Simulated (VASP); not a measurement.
This VASP 6.6.1 run on KNbO3 needs a look.

The input INCAR:

```
  ALGO = Fast
  EDIFF = 1E-6
  ENCUT = 520
  GGA = PE
  ISIF = 2
  ISMEAR = -1
  ISPIN = 2
  LASPH = True
  LCHARG = True
  LMAXMIX = 4
  LREAL = False
  LWAVE = False
  NELM = 85
  NUPDOWN = 60
  PREC = Accurate
  SIGMA = 0.05
```

File KPOINTS:

```
k-points
0
Gamma
  5 5 5
```

File POSCAR:

```
KNbO3
1.0
    4.0291827800      0.0000000000      0.0000000000
    0.0000000000      4.0291827800      0.0000000000
    0.0000000000      0.0000000000      4.0291827800
Nb K O
1 1 3
Direct
    0.5000000000      0.5000000000      0.5000000000
    0.0000000000      0.0000000000      0.0000000000
    0.5000000000      0.5000000000      0.0000000000
    0.5000000000      0.0000000000      0.5000000000
    0.0000000000      0.5000000000      0.5000000000
```

Potentials or basis: VASP PAW PBE potentials, release 64 (Nb_sv, K_sv, O).

Launch:

```bash
$ cat potpaw_PBE.64/Nb_sv/POTCAR potpaw_PBE.64/K_sv/POTCAR potpaw_PBE.64/O/POTCAR > POTCAR
$ mpirun -np 1 vasp_std > vasp.out
```

OUTCAR:

```text
EDIFF = 1E-6
   ENCUT = 520
   GGA = PE
   ISIF = 2
   ISMEAR = -1
   ISPIN = 2
   LASPH = True
   LREAL = False
   NELM = 85
   NUPDOWN = 60
   PREC = Accurate

 ion  position               nearest neighbor table
   1  0.500  0.500  0.500-   3 2.01   4 2.01   5 2.01   3 2.01   4 2.01   5 2.01
   2  0.000  0.000  0.000-   3 2.85   4 2.85   5 2.85   4 2.85   5 2.85   3 2.85   5 2.85   5 2.85
                             3 2.85   4 2.85   4 2.85   3 2.85
   3  0.500  0.500  0.000-   1 2.01   1 2.01   2 2.85   2 2.85   2 2.85   2 2.85
   4  0.500  0.000  0.500-   1 2.01   1 2.01   2 2.85   2 2.85   2 2.85   2 2.85
   5  0.000  0.500  0.500-   1 2.01   1 2.01   2 2.85   2 2.85   2 2.85   2 2.85

  LATTYP: Found a simple cubic cell.
 ALAT       =     4.0291827800

  Lattice vectors:
[... 133 lines left out ...]
   LASPH  =      T    aspherical Exc in radial PAW
   ENCUT  =  520.0 eV  38.22 Ry    6.18 a.u.   7.49  7.49  7.49*2*pi/ulx,y,z
   NELM   =     85;   NELMIN=  2; NELMDL= -5     # of ELM steps
   EDIFF  = 0.1E-05   stopping-criterion for ELM
   LREAL  =      F    real-space projection
   EDIFFG = 0.1E-04   stopping-criterion for IOM
   NSW    =      0    number of steps for IOM
   IBRION =     -1    ionic relax: 0-MD 1-quasi-New 2-CG
   NFREE  =      0    steps in history (QN), initial steepest desc. (CG)
   ISIF   =      2    stress and relaxation
   ISYM   =      2    0-nonsym 1-usesym 2-fastsym
   POTIM  = 0.5000    time-step for ionic-motion
   TEBEG  =    0.0;   TEEND  =   0.0 temperature during run
   PSTRESS=    0.0 pullay stress
   NELECT =      40.0000    total number of electrons
   NUPDOWN=      60.0000    fix difference up-down
   EMIN   =  10.00;   EMAX   =-10.00  energy-range for DOS
   EFERMI =   0.00;   METHOD = LEGACY
   ISMEAR =    -1;   SIGMA  =   0.05  broadening in eV -4-tet -1-fermi 0-gaus
   EFERMI_NEDOS =   21; number of points for ismear=-14 and -15
   IALGO  =     68    algorithm
   IMIX   =      4    mixing-type and parameters
     AMIX     =   0.40;   BMIX     =  1.00
     AMIX_MAG =   1.60;   BMIX_MAG =  1.00
  volume/ion in A,a.u.               =      13.08        88.28
  Fermi-wavevector in a.u.,A,eV,Ry     =   1.389562  2.625891 26.271244  1.930882
  Thomas-Fermi vector in A             =   2.513581
   LORBIT       =      0    0 simple, 1 ext, 2 COOP (PROOUT), +10 PAW based schemes
   GGA     = PE    functional components
   LHFCALC =     F    Hartree Fock is set to
   AEXX    =    0.0000 exact exchange contribution
   IVDW    =     0    specifies the selected vdW correction
   LEPSILON=     F    determine dielectric tensor
   LRPA    =     F    only Hartree local field effects (RPA)
 spin polarized calculation
 RMM-DIIS sequential band-by-band and
  energy-cutoff  :      520.00
  volume of cell :       65.41
 maximum number of plane-waves:      1791
 NGX is ok and might be reduce to    30
   NGX = 15   NGY = 15   NGZ = 15
```

On the terminal:

```text
POSCAR found type information on POSCAR NbK O
 POSCAR found :  3 types and       5 ions
[... 25 lines left out ...]
 WAVECAR not read
 entering main loop
```

Problem. Diagnose the run.

Solution. The run was cut off at its time limit. The input holds a flaw that was put in on purpose: moment fixed beyond the electrons at hand (ISPIN = 2; NUPDOWN = 60).

Time and hardware: of two timed runs behind this (inputs of 5 atoms; 1 unconverged or failed), the shorter lasted 6 min of wall time and the longer 24 min, on one MPI rank of Intel Xeon 6975P-C (Granite Rapids) or Intel Xeon Platinum 8259CL (Skylake/Cascade Lake). The hosts were shared, so the times are rough.
